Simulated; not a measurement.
**HfS$_{3}$: V on a Hf site**

The calculation used DFT PBEsol, scalar-relativistic, plane waves, PAW. Settings: 420 eV cutoff, 2×2×2 k-mesh, shifted by half a step, Gaussian smearing of 0.01 eV, collinear spin.

Host crystal, relaxed:

```yaml
crystal:
  lattice:
    - [5.03894, 0.00000, 0.01776]
    - [0.00000, 3.56800, 0.00000]
    - [-1.15211, 0.00000, 9.00592]
  atoms:
    - { symbol: Hf, position: [0.28388, 0.75000, 0.65263] }
    - { symbol: Hf, position: [0.71612, 0.25000, 0.34737] }
    - { symbol: S, position: [0.88567, 0.75000, 0.17656] }
    - { symbol: S, position: [0.11433, 0.25000, 0.82344] }
    - { symbol: S, position: [0.23816, 0.25000, 0.44667] }
    - { symbol: S, position: [0.76184, 0.75000, 0.55333] }
    - { symbol: S, position: [0.52946, 0.25000, 0.82375] }
    - { symbol: S, position: [0.47054, 0.75000, 0.17625] }
```

Supercell of 32 atoms, rows in host cell vectors: 1 -2 0; 1 2 0; 0 0 1. Atoms relax at the host's cell from a start displaced at random by 0.05 Å near the defect, so other minima may exist. The cell is small, so energies carry finite-size errors of tenths of an eV. The host's Kohn–Sham gap is 0.89 eV. Atoms are taken from and returned to the elements' standard states. Charged cells are corrected for image charges with the computed static dielectric tensor (mean 10.9) and aligned with the host's potential at far atoms (alignment terms reach 0.42 eV; the program doubts the alignment in some charges, where it is up to 0.42 eV). No band-filling term is added, and the Fermi level counts from the host's valence band top.

Spin-orbit coupling is left out, which matters for the bands and energies of heavy elements. Starting moments were lost in some runs.

Defect: V on a Hf site at (0.284, 0.750, 0.653) of the host cell.

Task: What is the formation energy of the neutral defect?

Result: 2.53 eV.

Task: Does the neutral defect carry a moment, and how do its surroundings relax?

Result: It changes the cell's moment by 1.00 μB. The nearest neighbours before are 2 S at 2.57 Å, 4 S at 2.58 Å, 2 S at 2.67 Å; after relaxation the atoms near the site are 4 S at 2.44 Å, 2 S at 2.46 Å, 2 S at 2.59 Å; the largest move is 0.20 Å.

Task: Charges +1, 0, -1 were computed. Which is stable where in the gap?

Result: Among the charges computed the stable one is +1 at the valence band top, changing to 0 at 0.23 eV, changing to -1 at 0.70 eV. Without the alignment that the program doubts, the level (+1/0) would lie at -0.19 eV, outside the gap, so these runs don't decide whether the defect changes charge there. Levels between neighbouring charges: (+1/0) 0.23 eV, (0/-1) 0.70 eV.

Run times: 7 of the runs behind this needed 1.5 s to 9.5 min of wall time each (median 17 s), on 1 to 8 threads of Arm Neoverse V2 or Intel Xeon Platinum 8259CL (Skylake/Cascade Lake), where recorded. Of these: PBEsol single point, 6.9 s on 4 threads; PBEsol relaxation (3 runs), 4.5 to 9.5 min each on 4 threads. Launch command of the longest: `dft run input.yaml --threads 4 --pin off --max-ram 10240MiB --backend cpu --events-out ev --progress --plain --runs-dir out`. This isn't a like-for-like benchmark. Some machines were shared with other jobs. The program was a development build.
